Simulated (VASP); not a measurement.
# AlAs: G0W0 on PBE, by k mesh and long-wave term of the screening

AlAs, F-43m (no. 216), 2 atoms in the cell. PBE, GW; PAW potentials As_GW, Al_GW (PBE set).

| k mesh | Long-wave term of the screening | Quasiparticle gap on the mesh (eV) | Gap of the starting point on the mesh (eV) | Quasiparticle gap at the zone centre (eV) | Starting gap at the zone centre (eV) | Correction of the gap between the band edges on the mesh (eV) | Time (s) |
|---|---|---|---|---|---|---|---|
| 3 × 3 × 3 | perturbation theory (k.p) | 2.51 | 1.92 | 3.04 | 2.03 | 0.59 | 7.2 |
| 3 × 3 × 3 | finite differences along k (LPEAD) | 2.77 | 1.92 | 3.29 | 2.03 | 0.85 | 7.2 |
| 4 × 4 × 4 | perturbation theory (k.p) | 1.99 | 1.41 | 3.06 | 2.04 | 0.58 | 14 |
| 4 × 4 × 4 | finite differences along k (LPEAD) | 2.12 | 1.41 | 3.19 | 2.04 | 0.72 | 14 |
| 6 × 6 × 6 | perturbation theory (k.p) | 2.04 | 1.43 | 3.07 | 2.05 | 0.61 | 58 |
| 6 × 6 × 6 | finite differences along k (LPEAD) | 2.07 | 1.43 | 3.10 | 2.05 | 0.64 | 54 |

Limits: rows 1, 2: the gaps are those between levels on the mesh, so a band edge that lies off it isn't seen; an odd mesh misses the points of the zone boundary, where band edges often lie; rows 3, 4, 5, 6: the gaps are those between levels on the mesh, so a band edge that lies off it isn't seen.

## Input of the first row

INCAR.step1:
```
PREC = Accurate ; ENCUT = 300
ISMEAR = 0 ; SIGMA = 0.05
LASPH = T ; LREAL = F
GGA = PE ; ALGO = Normal
EDIFF = 1E-8 ; NELM = 150
LWAVE = T ; LCHARG = F
KPAR = 4
```

INCAR.step2, as INCAR.step1 but for:
```
- ALGO = Normal
- NELM = 150
+ ALGO = Exact
+ NELM = 1
+ ISTART = 1
+ NBANDS = 124
+ LOPTICS = T
```

INCAR.step3:
```
PREC = Accurate ; ENCUT = 300
ISMEAR = 0 ; SIGMA = 0.05
LASPH = T ; LREAL = F
GGA = PE ; ALGO = EVGW0
NBANDS = 124 ; NBANDSGW = 8
ENCUTGW = 130 ; NOMEGA = 50
PRECFOCK = Fast ; ISTART = 1
LWAVE = F ; LCHARG = F
NELMGW = 1 ; OMEGAMAX = 20
KPAR = 4
```

KPOINTS:
```
k-points
0
Gamma
  3 3 3
```

POSCAR:
```
AlAs
1.0
    0.0000000000      2.8304000000      2.8304000000
    2.8304000000      0.0000000000      2.8304000000
    2.8304000000      2.8304000000      0.0000000000
As Al
1 1
Direct
    0.7500000000      0.7500000000      0.7500000000
    0.0000000000      0.0000000000      0.0000000000
```

Commands (each step's output is kept before the next begins):
```
cat potpaw_PBE.64/As_GW/POTCAR potpaw_PBE.64/Al_GW/POTCAR > POTCAR
cp INCAR.step1 INCAR
mpirun -np 4 vasp_std > vasp.out
cp INCAR.step2 INCAR
mpirun -np 4 vasp_std > vasp.out
cp INCAR.step3 INCAR
mpirun -np 4 vasp_std > vasp.out
```

Changes of the last row against the first:
```
(step 2)
+ LPEAD = True
(KPOINTS)
-  3 3 3
+  6 6 6
```

VASP 6.6.1 took 7.2 s on 4 cores (Intel Xeon Platinum 8488C (Sapphire Rapids)), a shared host.
